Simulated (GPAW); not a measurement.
Input of a GPAW 26.7.0 run:

The input run.py:

```python
from ase import Atoms
from ase.eos import EquationOfState
from ase.io import Trajectory
from ase.units import GPa
from gpaw import GPAW, PW, setup_paths

setup_paths.insert(0, '.')

atoms = Atoms(['As', 'Al'],
              cell=[[0.0, 2.8304, 2.8304],
                    [2.8304, 0.0, 2.8304],
                    [2.8304, 2.8304, 0.0]],
              scaled_positions=[[0.75, 0.75, 0.75],
                                [0.0, 0.0, 0.0]],
              pbc=True)

traj = Trajectory('eos.traj', 'w')
volumes, energies = [], []
for x in [0.94, 0.96, 0.98, 1.0, 1.02, 1.04, 1.06]:
    a = atoms.copy()
    a.set_cell(atoms.cell * x**(1 / 3), scale_atoms=True)
    calc = GPAW(mode=PW(600),
                xc='LDA',
                kpts={'size': (8, 8, 8), 'gamma': True},
                occupations={'name': 'fermi-dirac', 'width': 0.05},
                setups={'Al': 'jth', 'As': 'jth'},
                nbands=-7,
                convergence={'density': 1e-05, 'energy': 1e-05},
                maxiter=150,
                txt=f'eos-{x:.2f}.txt')
    a.calc = calc
    energies.append(a.get_potential_energy(force_consistent=True))
    volumes.append(a.get_volume())
    p = -a.get_stress()[:3].mean() / GPa
    calc.write(f'eos-{x:.2f}.gpw')
    traj.write(a)
    print(f'{x:.2f} {volumes[-1]:10.4f} A^3 {energies[-1]:14.6f} eV {p:9.3f} GPa', flush=True)

v0, e0, B = EquationOfState(volumes, energies, eos='birchmurnaghan').fit()
print(f'V0 = {v0:.4f} A^3, E0 = {e0:.6f} eV, B0 = {B / GPa:.2f} GPa')
```

Potentials or basis: JTH PAW 2.0, LDA, pw.

Command:

```bash
$ OMP_NUM_THREADS=1 python run.py
```

(1) Estimate the bulk modulus.

(2) Predict the pressure derivative of the bulk modulus.

Answers

(1) 76 GPa.

(2) 4.3.

Caveat: the program truncates these outside data sets.

Timing: the LDA equation of state behind this (2 atoms in its input) needed 73 s of wall time on one thread of Arm Neoverse V2. The host was shared with other jobs.
